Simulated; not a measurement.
**LiGa: from the listed structure to its properties**

One table from this session's results is given with a row withheld; the runs are named, their logs left out.

Computed with an electronic-structure code (DFT PBE, scalar-relativistic, plane waves, PAW, unless a step's input says otherwise).

## The starting structure

The structure is cubic, space group Fd-3m (No. 227). The conventional cell has a = 6.169 Å, b = 6.169 Å, c = 6.169 Å, α = 90.00°, β = 90.00°, γ = 90.00°. Around Li (site symmetry -43m) lie 4 Li at 2.67 Å and 4 Ga at 2.67 Å. Ga (site symmetry -43m) is surrounded by 4 Li at 2.67 Å and 4 Ga at 2.67 Å.

As a file:

```cif
data_structure
_symmetry_space_group_name_H-M 'P 1'
_symmetry_Int_Tables_number 1
_cell_length_a 4.3621
_cell_length_b 4.3621
_cell_length_c 4.3621
_cell_angle_alpha 60.000
_cell_angle_beta 60.000
_cell_angle_gamma 60.000
_cell_volume 58.69
loop_
_atom_site_label
_atom_site_type_symbol
_atom_site_fract_x
_atom_site_fract_y
_atom_site_fract_z
_atom_site_occupancy
Li1 Li 0.50000 0.50000 0.50000 1
Li2 Li 0.75000 0.75000 0.75000 1
Ga1 Ga 0.00000 0.00000 0.00000 1
Ga2 Ga 0.25000 0.25000 0.25000 1
```

Source of the structure: the Crystallography Open Database.

Set-up of the first run:

(A quick probe on a coarse mesh, which set the mesh and smearing, is not shown.)

input.yaml

```yaml
crystal:
  lattice:
    - [0.0, 3.0845, 3.0845]
    - [3.0845, 0.0, 3.0845]
    - [3.0845, 3.0845, 0.0]
  atoms:
    - { symbol: Li, position: [0.5, 0.5, 0.5] }
    - { symbol: Li, position: [0.75, 0.75, 0.75] }
    - { symbol: Ga, position: [0.0, 0.0, 0.0] }
    - { symbol: Ga, position: [0.25, 0.25, 0.25] }
basis:
  ecutwfc: 420
kpoints:
  mp_grid: { grid: [12, 12, 12] }
hamiltonian:
  xc: pbe
scf:
  occupations: { method: gaussian, width: 0.1 }
output:
  forces: true
  stress: true
  eigenvalues: true
relax:
  adjacent_minimum: "off"
  f_tol: 0.005
  max_steps: 80
  cell: { stress_tol: 0.05 }
```

Started as:

```console
dft run input.yaml --threads 1 --pin off --max-ram 2560MiB --backend cpu --events-out ev --progress --plain --runs-dir out
```

Among the steps run: The relaxation; Electronic structure at the relaxed geometry; Back to the database's cell; Volume × 0.97; Volume × 1.03; The cell scaled to 0.94 of its volume; Point at V/V0 = 1.06; Point at V/V0 = 0.91; The cell scaled to 1.10 of its volume; The cell scaled to 0.88 of its volume.

One of the session's tables, all rows but one given; the rest of the session is left out.

It belongs to the step «Fit of the equation of state». 

```
volume (Å³/atom)  energy above the lowest point (meV/atom)  pressure (GPa)
          13.457                                      36.4            7.17
          13.916                                      19.4            4.88
          14.375                                       8.2            2.98
          14.834                                       2.0            1.38
          15.292                                       0.0            0.02
          15.751                                       1.6           -1.16
          16.210                                         ?               ?
          16.822                                      16.8           -3.23
```

Estimate the missing values for volume (Å³/atom) = 16.210.

Worked estimate for «energy above the lowest point (meV/atom)». A straight line through the neighbours (15.751, 1.6) and (16.822, 16.8) gives 1.6 + (16.8 − 1.6) × (16.210 − 15.751) / (16.822 − 15.751) = 8.1; a parabola fitted to 3 rows on both sides gives 6.1.

**Answer.** energy above the lowest point (meV/atom): 6.4; pressure (GPa): -2.15. In «energy above the lowest point (meV/atom)» the line misses by +1.7 and the parabola by -0.3.

Wall time of the runs with 4 atoms in the input, where recorded: PBE single point (10 runs), 1.4 to 54 s each; PBE cell relaxation, 23 s. They ran on one thread (processor not recorded). This isn't a like-for-like benchmark. The program was a development build.
